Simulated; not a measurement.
The system is CaSi2.

```
Ca Si
1.0
     3.85000    0.00000    0.00000
    -1.92500    3.33420    0.00000
     0.00000    0.00000    5.20000
Ca Si
1 2
Direct
  0.00000 0.00000 0.00000
  0.66667 0.33333 0.60000
  0.33333 0.66667 0.40000
```

Measurements of this composition are mostly on another form, of space group No. 166.

```yaml
Program: an electronic-structure code
Task: relaxation of cell and atoms
Functional: PBEsol
Dispersion: D3(BJ)
Potentials_or_basis: built-in PAW
Cutoff: "420 eV (not typed: the program's choice for these potentials)"
k_mesh: 8 × 8 × 5
Occupations: fermi-dirac, width 0.05 eV
Spin: no spin polarisation
```

At the start: volume 22.25 Å³/atom.

Problem. How do energy, volume and symmetry change on relaxing?

Solution. It ends after 6 steps and the volume is 19.91 Å³/atom (-10.5 %); space group P-3m1 (No. 164, to 0.05 Å).

Step by step:
```csv
step,energy change (eV),largest force (eV/Å),volume (Å³)
1,0.0000,0.8611,66.75
2,-0.1832,0.2504,63.24
3,-0.2269,0.1948,58.95
4,-0.2346,0.0176,59.88
5,-0.2349,0.0055,59.73
6,-0.2346,0.0054,59.73
```

Final structure:
```
CELL_PARAMETERS angstrom
3.83974 0.00000 0.00000
-1.91987 3.32531 0.00000
0.00000 0.00000 4.67759
ATOMIC_POSITIONS crystal
Ca 0.00000 0.00000 0.00000
Si 0.66667 0.33333 0.58609
Si 0.33333 0.66667 0.41391
```

Caveat: the plane-wave basis is chosen anew once the cell has moved, so the energies of steps on either side of that aren't comparable; the volume moved by -11 % from the deposited cell, more than functionals usually miss; the PAW data sets come from PBE, with cores solved anew for the run's functional, which leaves a small shift of forces and pressure.

The PBEsol+D3(BJ) cell relaxation behind this (3 atoms in its input) took 5.4 s of wall time on 2 threads of Intel Xeon Platinum 8488C (Sapphire Rapids), with a peak memory of 0.41 GiB. The command was `dft run input.yaml --threads 2 --pin off --max-ram 5632MiB --backend cpu --events-out ev --progress --plain --runs-dir out`. The host was shared, so the time is rough. The program was a development build.
